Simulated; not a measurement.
# Two runs on WC

The cell comes from COD entry 2102244, which wasn't checked; take it as a given geometry. The listed cell was then made from it by scaling, straining or moving an atom.

First run: DFT, PBE, all-electron LAPW, scalar-relativistic.

Command: `dft run input.yaml --threads 1 --pin off --max-ram 2048MiB --backend cpu --events-out ev --progress --plain --runs-dir out` The run took 53 s on 1 thread of Arm Neoverse V1, on a shared host, peak memory 0.47 GiB.

```yaml
crystal:
  lattice:
    - [2.9573884556, 0.0, 0.0]
    - [-1.4786942278, 2.5611735314, 0.0]
    - [0.0, 0.0, 2.8844846746]
  atoms:
    - { symbol: W, position: [0.0, 0.0, 0.0] }
    - { symbol: C, position: [0.6666666667, 0.3333333333, 0.5] }
kpoints:
  mp_grid: { grid: [13, 13, 12] }
scf:
  occupations: { method: fermi_dirac, width: 0.05 }
hamiltonian:
  xc: pbe
  pseudopotentials: { kind: all_electron, lapw: { basis_error: 0.001 } }
output:
  forces: true
  stress: true
  eigenvalues: true
```

Result: converged; pressure -13.19 GPa; no gap on the k mesh; 8 SCF iterations.

Spin–orbit coupling is left out, though it moves levels of the heavy atoms by tenths of an eV or more.

The input is then changed:

```diff
@@ -8,7 +8,7 @@
     - { symbol: C, position: [0.6666666667, 0.3333333333, 0.5] }
 kpoints:
-  mp_grid: { grid: [13, 13, 12] }
+  mp_grid: { grid: [10, 10, 10] }
 scf:
-  occupations: { method: fermi_dirac, width: 0.05 }
+  occupations: { method: tetrahedron }
 hamiltonian:
   xc: pbe
```

(1) What does the second run give?

## Answers

(1) It converged; energy at zero smearing -0.8 meV/atom from the first run; pressure -13.10 GPa; no gap on the k mesh; 7 SCF iterations.
